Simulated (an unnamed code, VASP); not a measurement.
# One calculation of TlCl, two programs

File INCAR:

```
SYSTEM = TlCl
ALGO = Normal
EDIFF = 1E-6
ENCUT = 520
GGA = PE
ISIF = 2
ISMEAR = 0
LASPH = .True.
LCHARG = .True.
LELF = .True.
LREAL = .False.
LVHAR = .True.
LWAVE = .False.
NBANDS = 17
NELM = 60
PREC = Accurate
SIGMA = 0.02
```

The input KPOINTS:

```
k-points
0
Gamma
  8 8 8
  0 0 0
```

The input POSCAR:

```
TlCl
1.0
    0.0000000000      3.2932462814      3.2932462814
    3.2932462814      0.0000000000      3.2932462814
    3.2932462814      3.2932462814      0.0000000000
Tl Cl
1 1
Direct
    0.0000000000      0.0000000000      0.0000000000
    0.5000000000      0.5000000000      0.5000000000
```

Input for the unnamed code:

```yaml
crystal:
  lattice:
    - [0.0, 3.2932462814, 3.2932462814]
    - [3.2932462814, 0.0, 3.2932462814]
    - [3.2932462814, 3.2932462814, 0.0]
  atoms:
    - { symbol: Tl, position: [0.0, 0.0, 0.0] }
    - { symbol: Cl, position: [0.5, 0.5, 0.5] }
basis:
  ecutwfc: 420
kpoints:
  mp_grid: { grid: [8, 8, 8] }
hamiltonian:
  xc: pbe
scf:
  occupations: { method: gaussian, width: 0.02 }
output:
  forces: true
  stress: true
  eigenvalues: true
```

Alike in both runs: task single point; functional PBE; k mesh 8 × 8 × 8; occupations gaussian, width 0.02 eV; no spin polarisation.

|  | VASP | unnamed code |
| --- | --- | --- |
| version | VASP 6.6.1 | unnamed code |
| potentials or method | VASP PAW PBE potentials, release 64 (Tl_d, Cl) | scalar-relativistic, plane waves, PAW |
| plane-wave cutoff (eV) | 520 | 420 |
| valence electrons in the cell | 20 | 20 |

The unnamed code gave:

```
gap on the k mesh at the Fermi level (eV) : 2.63
least direct gap on the mesh (eV)         : 2.63
pressure (GPa)                            : -0.4
```

Problem. What did VASP give for the same quantities?

Solution. gap on the k mesh at the Fermi level (eV): 2.64; least direct gap on the mesh (eV): 2.64; pressure (GPa): -0.5.

Caveats: spin-orbit coupling is left out, which as a rule narrows the gap of such compounds by several tenths of an eV. A k mesh can miss the band edges.

Time and hardware:

|  | unnamed code | VASP |
| --- | --- | --- |
| wall time | 1.3 s | not given |
| run on | 1 thread | 1 core |
| processor | not recorded | Intel Xeon Platinum 8488C (Sapphire Rapids) |
| launch command | `dft run input.yaml --threads 1 --pin off --max-ram 1331MiB --backend cpu --events-out ev --progress --plain --runs-dir out` | `mpirun -np 1 vasp_std > vasp.out` |

Each time is that of a single run on a shared host, so it is rough. A run may also have computed things that aren't shown. The unnamed code was a development build.
